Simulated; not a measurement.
# TiAl2: a faulty run and its cure

Intended: TiAl2, PBE, plane waves and PAW. The input:

```yaml
crystal:
  lattice:
    - [1.97955, -6.0472, 0.0]
    - [1.97955, 6.0472, 0.0]
    - [0.0, 0.0, 4.0315]
  atoms:
    - { symbol: Ti, position: [0.649, 0.351, 0.0] }
    - { symbol: Ti, position: [0.351, 0.649, 0.0] }
    - { symbol: Al, position: [0.0, 0.0, 0.0] }
    - { symbol: Al, position: [0.824, 0.176, 0.5] }
    - { symbol: Al, position: [0.176, 0.824, 0.5] }
    - { symbol: Al, position: [0.5, 0.5, 0.5] }
basis:
  ecutwfc: 130
kpoints:
  mp_grid: { grid: [10, 10, 10] }
hamiltonian:
  xc: pbe
scf:
  occupations: { method: gaussian, width: 0.1 }
  max_iter: 83
output:
  forces: true
  stress: true
  eigenvalues: true
```

Command:

```bash
dft run input.yaml --threads 1 --pin off --max-ram 2560MiB --backend cpu --events-out ev --progress --plain --runs-dir out
```

Output, shortened (HF is the Harris–Foulkes energy, dr2 the density residual in eV):

```text
Warning: basis.ecutwfc = 130 eV is below the records' recommended 420 eV, and the density's cutoff is lower with it unless basis.ecutrho_ratio is high enough to keep the records' density cutoff: compare with a run at a higher cutoff
Pseudopotential: Ti, paw, valence charge 12, recommended cutoff 420 eV (normal)
Pseudopotential: Al, paw, valence charge 3, recommended cutoff 420 eV (normal)
Crystal: 6 atoms, lattice volume = 96.520 Å³
Basis set: ecut = 130 eV, 327 PW (Γ), exchange–correlation on 48×48×30 points (8 copies of the dense FFT grid, shifted against one another)
Bands: 24, of which v1, the nominal top of the filled ones, is band 18 counted from 1 (17 counted from 0)
Symmetry: 8 space group operations
Space group: Cmmm (ITA 65), of the structure as read, at distance tolerance 4.6e-5 Å
k-points: 186 of 1000
Initial density: superposition of atomic densities, corrected by the library's trained network
SCF iter   1: HF=-7088.907098 eV  Δρ=2.20e-1  dr2=4.09e1
SCF iter   2: HF=-7070.723020 eV  Δρ=9.93e-2  dr2=6.28e0
SCF iter   3: HF=-7067.829883 eV  Δρ=2.83e-2  dr2=1.75e0
SCF iter   4: HF=-7067.821320 eV  Δρ=2.37e-2  dr2=9.90e-1
   ...
SCF iter  10: HF=-7067.601826 eV  Δρ=3.77e-5  dr2=1.75e-6
SCF iter  11: HF=-7067.601826 eV  Δρ=1.00e-5  dr2=1.31e-7
SCF iter  12: F=-7067.601826 eV  HF=-7067.601826 eV  Δρ=7.82e-7  dr2=7.36e-10
SCF 1 converged in 12 iterations: F = -7067.601826 eV  dr2 = 7.36e-10
SCF converged after 12 iterations
Free energy (F): -7067.601826 eV
E sigma→0 (E₀):  -7067.594305 eV
Entropy (-TS):   -0.015041 eV (-2.507 meV/atom)
Fermi energy:    10.717000 eV
--- Forces (eV/Å), atoms counted from 1 ---
  atom   1  Ti    -0.00000000    -3.47780946     0.00000000
  atom   2  Ti     0.00000000     3.47780946     0.00000000
  atom   3  Al    -0.00000000     0.00000000     0.00000000
  atom   4  Al     0.00000000    -0.25879272     0.00000000
  atom   5  Al    -0.00000000     0.25879272     0.00000000
  atom   6  Al    -0.00000000     0.00000000     0.00000000
--- Stress (GPa, compression-positive) ---
        5.222210       0.000000       0.000000
        0.000000      17.493249      -0.000000
        0.000000      -0.000000       2.046098
  P = ⅓ Tr σ = 8.2539 GPa (82.539 kbar)
```

**Question.** The run converged, but its numbers aren't those of the intended crystal and state. Why?

**Answer.** The fault is a cutoff far under the potentials' need. The plane waves can't represent the pseudo-wavefunctions. The cure is the recommended cutoff.

Fix (which also takes the iteration limit of the reference run):

```diff
 basis:
-  ecutwfc: 130
+  ecutwfc: 420
 scf:
-  max_iter: 83
```

The mended run converges, with a pressure of -0.07 GPa, a largest force of 0.887 eV/Å, no gap. The faulty run's energy lay 14.04 eV per atom higher.

The mended run took 49 s on 1 thread of Intel(R) Xeon(R) Processor @ 2.50GHz (Skylake/Cascade Lake), with other jobs on the host, peak memory 0.61 GiB.